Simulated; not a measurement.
The system is GaAs.

```
CELL_PARAMETERS angstrom
2.67506 0.00000 0.00000
0.00000 5.26948 0.00000
0.00000 0.00000 2.82210
ATOMIC_POSITIONS crystal
As 0.00000 0.00000 0.00061
Ga 0.00000 0.50000 0.64939
```

Measurements of this composition are mostly on another form, of space group No. 216.

Base run:

* Program: an electronic-structure code
* Functional: PBEsol
* Potentials or basis: all-electron LAPW, scalar-relativistic
* Cutoff: 259 eV (chosen from the basis error)
* Basis error allowed: 0.001 eV/atom
* k mesh: 10 × 5 × 9
* Occupations: fermi-dirac, width 0.05 eV
* Spin: no spin polarisation

Its results: pressure -3.5 GPa; largest force 0.073 eV/Å.

Question: The run is repeated on the same cell with these changes: functional from PBEsol to PBE. What comes out?

Answer: Pressure 0.0 GPa; largest force 0.061 eV/Å.

PBE binds less tightly than PBEsol, so the same cell stands under more pressure.

Wall-clock times with 2 atoms in the input: PBE band structure, 50 s; PBEsol band structure, 51 s. They ran on one thread of Arm Neoverse V1. Each time covers all that its run computed. The hosts were shared, and the program was a development build.
